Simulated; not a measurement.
SrFeO3:

```xyz
5
Lattice="3.8288 0.0000 0.0000 0.0000 3.8288 0.0000 0.0000 0.0000 3.8288" Properties=species:S:1:pos:R:3 pbc="T T T"
Sr    0.0000    0.0000    0.0000
Fe    1.9144    1.9144    1.9144
O     1.9144    1.9144    0.0000
O     1.9144    0.0000    1.9144
O     0.0000    1.9144    1.9144
```

The cell is a database's computed one.

Program: an electronic-structure code. Alike in all runs: task band structure; potentials or basis built-in PAW; cell as given; smearing fermi-dirac 0.05 eV. Hardware: 1 thread of Intel(R) Xeon(R) Processor @ 2.30GHz, on a shared host.

Q: Order these runs on this cell by their wall time, lowest first.
A. level LDA; spin collinear, ferromagnetic start; k mesh 7 × 7 × 7; cutoff (eV) 420
B. level PBEsol; spin non-collinear, ferromagnetic start, SOC; k mesh 5 × 5 × 5; cutoff (eV) 420
C. level r2SCAN; spin non-collinear, ferromagnetic start, SOC; k mesh 5 × 5 × 5; cutoff (eV) 500

A: A (15 s), B (69 s), C (160 s).

Caveats: a cell with one magnetic atom can't hold antiferromagnetic order, which such compounds often take; the magnetic or orbital state may not be the lowest (some runs).

Not every run made on this cell is shown here.
